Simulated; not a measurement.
input.yaml

```yaml
crystal:
  lattice:
    - [0.0, 2.3139037739, 2.3139037739]
    - [2.3139037739, 0.0, 2.3139037739]
    - [2.3139037739, 2.3139037739, 0.0]
  atoms:
    - { symbol: Sc, position: [0.0, 0.0, 0.0] }
    - { symbol: H, position: [0.25, 0.25, 0.25] }
    - { symbol: H, position: [0.75, 0.75, 0.75] }
basis:
  ecutwfc: 420
kpoints:
  mp_grid: { grid: [16, 16, 16] }
hamiltonian:
  xc: pbe
scf:
  occupations: { method: gaussian, width: 0.1 }
output:
  forces: true
  stress: true
  eigenvalues: true
```

Launched with
```bash
dft run input.yaml --threads 1 --pin off --max-ram 2560MiB --backend cpu --events-out ev --progress --plain --runs-dir out
```

Theory: DFT PBE, scalar-relativistic, plane waves, PAW.

Abridged output:

```
Pseudopotentials: kind: paw
Pseudopotential: Sc, paw, valence charge 11, recommended cutoff 420 eV (normal)
Pseudopotential: H, paw, valence charge 1, recommended cutoff 420 eV (normal)
Functional definition: PBE
Crystal: 3 atoms, lattice volume = 24.778 Å³
Basis set: ecut = 420 eV, 531 PW (Γ), exchange–correlation on 48×48×48 points (8 copies of the dense FFT grid, shifted against one another)
Bands: 11, of which v1, the nominal top of the filled ones, is band 7 counted from 1 (6 counted from 0)
Symmetry: 48 space group operations
Space group: Fm-3m (ITA 225), of the structure as read, at distance tolerance 2.9e-5 Å
k-points: 145 of 4096
Initial density: superposition of atomic densities (neutral atoms: chi_scale 0, normalization atom), corrected by the library's trained network
Initial wavefunctions: pseudopotential atomic-orbital guess
Functional: x = pbe(κ = 0.804, μ = 0.21951497), c = pbe(β = 0.06672455)
SCF iter   1: F=—  HF=-2169.502356 eV  |F-HF|=—  |Δ(HF+E_count)|=         —  Δρ=7.84e-4  dr2=4.42e-5  ethr=1.77e-3  ⟨swp⟩=4.1  Hψ=8186  notcnv=0
SCF iter   2: F=—  HF=-2169.502086 eV  |F-HF|=—  |Δ(HF+E_count)|=   2.70e-4  Δρ=4.53e-4  dr2=1.77e-5  ethr=3.40e-7  ⟨swp⟩=2.0  Hψ=3286  notcnv=0
SCF iter   3: F=—  HF=-2169.502169 eV  |F-HF|=—  |Δ(HF+E_count)|=   8.30e-5  Δρ=9.03e-5  dr2=2.50e-6  ethr=1.36e-7  ⟨swp⟩=2.5  Hψ=2360  notcnv=0
SCF iter   4: F=-2169.502168 eV  HF=-2169.502168 eV  |F-HF|=6.94e-8  |Δ(HF+E_count)|=   6.16e-7  Δρ=3.07e-5  dr2=8.17e-8  ethr=1.93e-8  ⟨swp⟩=2.7  Hψ=2381  notcnv=0
SCF iter   5: F=-2169.502168 eV  HF=-2169.502168 eV  |F-HF|=1.32e-8  |Δ(HF+E_count)|=   6.68e-8  Δρ=8.09e-6  dr2=1.09e-8  ethr=6.29e-10  ⟨swp⟩=2.3  Hψ=2331  notcnv=0
SCF iter   6: F=-2169.502168 eV  HF=-2169.502168 eV  |F-HF|=1.78e-10  |Δ(HF+E_count)|=   1.56e-8  Δρ=7.18e-7  dr2=8.15e-11  ethr=8.35e-11  ⟨swp⟩=2.8  Hψ=5438  notcnv=0
SCF 1 converged in 6 iterations: F = -2169.502168 eV  dr2 = 8.15e-11
SCF converged after 6 iterations
Free energy (F): -2169.502168 eV
Harris-Foulkes:  -2169.502168 eV  (|F-HF|=1.78e-10)
Internal energy: -2169.498942 eV  (E = F + TS)
E sigma→0 (E₀):  -2169.500555 eV
Entropy (-TS):   -0.003227 eV (-1.076 meV/atom)
Fermi energy:    10.347833 eV
--- Per-component energies (eV) ---
  E_band       = -152.870082
  E_kinetic    = 294.272356
  E_local      = -803.685945  (includes V_loc(G=0)·N_el)
  E_nonlocal   = 84.430751
  E_hartree    = 272.853893
  E_xc         = -125.321661
  E_vxc        = -156.486934  (∫ρ·V_xc dr)
  E_paw        = -956.399110  (= ΣΔE_a)
  E_vpaw       = -117.105636  (= ΣTr[D̂ρ^β])
  E_aug_tail   = -0.002557  (compensation charges beyond the density's cutoff)
  E_ewald      = -935.646669
  E_smearing   = -0.003227  (= −TS)
--- Forces (eV/Å), atoms counted from 1 ---
  atom   1  Sc     0.00000000     0.00000000     0.00000000
  atom   2  H      0.00000000     0.00000000     0.00000000
  atom   3  H      0.00000000     0.00000000     0.00000000
--- Stress (GPa, compression-positive) ---
       10.816555       0.000000       0.000000
        0.000000      10.816555       0.000000
        0.000000       0.000000      10.816555
  P = ⅓ Tr σ = 10.8166 GPa (108.166 kbar)
--- Band table (eV; the first three rows and the last of 145) ---
  k-point 0: bands = ["-38.9050", "-17.3390", "-17.3390", "-17.3390", "1.0336", "10.5800", "11.3711", "11.3711", "11.3711", "13.3037", "13.3037"]
  k-point 1: bands = ["-38.9024", "-17.3581", "-17.3412", "-17.3412", "1.1253", "9.8044", "11.4128", "11.4128", "12.2242", "13.2718", "13.2718"]
  k-point 2: bands = ["-38.8950", "-17.4123", "-17.3476", "-17.3476", "1.3921", "8.8395", "11.5210", "11.5210", "13.2012", "13.2012", "13.3989"]
  k-point 144: bands = ["-38.8141", "-17.6537", "-17.6537", "-17.4995", "5.5267", "5.5267", "9.2531", "12.5020", "14.3267", "15.5060", "15.5060"]
```

Self-consistency was reached.

The PBE single point behind this (3 atoms in its input) needed 2.1 s of wall time on one thread (processor not recorded). The program was a development build.
